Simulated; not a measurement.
**Ideal shear of a crystal plane in Al**

Computed with DFT PBEsol, scalar-relativistic, plane waves, PAW. The runs took a 420 eV cutoff, a Γ-centred 22×22×7 mesh and Gaussian smearing (0.15 eV). No spin polarisation. Energies are free energies at this smearing, counted from the undisturbed cell; pressure is positive in compression.

The starting cell (relaxed at this level; with this scan's settings it stands at -0.1 GPa; this bcc form isn't the usual structure):

```yaml
crystal:
  lattice:
    - [-1.60644, 1.60644, -1.60644]
    - [-1.60644, -1.60644, 1.60644]
    - [0.00000, 6.42576, 6.42576]
  atoms:
    - { symbol: Al, position: [0.00000, 0.00000, 0.87500] }
    - { symbol: Al, position: [0.50000, 0.50000, 0.12500] }
    - { symbol: Al, position: [0.00000, 0.00000, 0.37500] }
    - { symbol: Al, position: [0.50000, 0.50000, 0.62500] }
```

The cut lies on the cell's a–b face, a (0 1 1) plane (indices in the standard cell, whose axes needn't be the Cartesian ones shown) of area 7.30 Å², between layers 2.27 Å apart. Vector c is tilted by f times 1·a + 1·b (length 3.213 Å) with the atoms' Cartesian places fixed: one unrelaxed fault a cell. The traction is dγ/du, the slope of γ against the slip u in Å. Some rows repeat others by symmetry and weren't run.

| f | γ (mJ/m²) | traction (GPa) |
| --- | --- | --- |
| 0.0000 | 0 | 0.0 |
| 0.1000 | 108 | 6.8 |
| 0.2000 | 417 | 11.9 |
| 0.3000 | 839 | 13.6 |
| 0.4000 | 1225 | 9.4 |
| 0.5000 | 1386 | 0.2 |
| 0.6000 | 1225 | -9.4 |
| 0.7000 | 839 | -13.6 |
| 0.8000 | 417 | -11.9 |
| 0.9000 | 108 | -6.8 |

**Question.** Read off the first barrier and the stress needed to climb it, and compare with Frenkel's sinusoid.

**Answer.** The first sampled maximum lies at f = 0.500, a slip of 1.61 Å, with γ ≈ 1386 mJ/m², which stands in for the unstable fault energy γ_us, and the steepest sampled slope before it is 13.6 GPa. A sinusoid γ = γ_us sin²(πu/λ) with its maximum there has λ = 3.21 Å and a largest slope πγ_us/λ = 13.5 GPa (1 mJ/m² per Å = 0.01 GPa).

**Question.** Is there a metastable fault on this line?

**Answer.** Apart from points where γ returns to about zero, no local minimum shows among the samples, so at this sampling the line offers no fault for a dislocation to split on; a fault can still lie off the line.

The cut is rigid; relaxing the faces lowers these energies and usually the stresses.

In a metal these slopes depend on the k mesh and the smearing.

Cost: 6 runs of about 1.5 core-minutes in all, on AMD EPYC 9R45 (Zen 5) (shared hosts).